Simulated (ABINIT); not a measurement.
HfTe2, 3 atoms in the cell. It takes space group P-3m1 (No. 164, trigonal). The conventional cell has a = 3.992 Å, b = 3.992 Å, c = 7.032 Å, α = 90.00°, β = 90.00°, γ = 120.00°. Hf (site symmetry -3m) is surrounded by 6 Te at 2.89 Å. Around Te (site symmetry 3m) lie 3 Hf at 2.89 Å. The cell is a database's computed one.

| Quantity | Value |
| --- | --- |
| Program | ABINIT 10.8.3 (patched build) |
| Task | single point |
| Functional | LDA-Teter |
| Potentials or basis | PseudoDojo NC SR LDA v0.4.1 standard |
| Cutoff | 925 eV |
| k mesh | 6 × 6 × 3 |
| Occupations | fermi-dirac, width 0.05 eV |
| Spin | no spin polarisation |

Potentials or basis: PseudoDojo NC SR LDA v0.4.1 standard.

Launch:

```sh
$ abinit run.abi > log 2>&1
```

Hardware: 1 thread of Intel(R) Xeon(R) 6975P-C (Granite Rapids), on a shared host.

Question: How long does it take, and how much memory?

Answer: Wall time 81 s on 1 thread of Intel(R) Xeon(R) 6975P-C (Granite Rapids), with other jobs on the host, peak memory 0.12 GiB. Counts: scf iterations 12, mpi ranks 1, k points 17, bands 27, plane waves 6218.
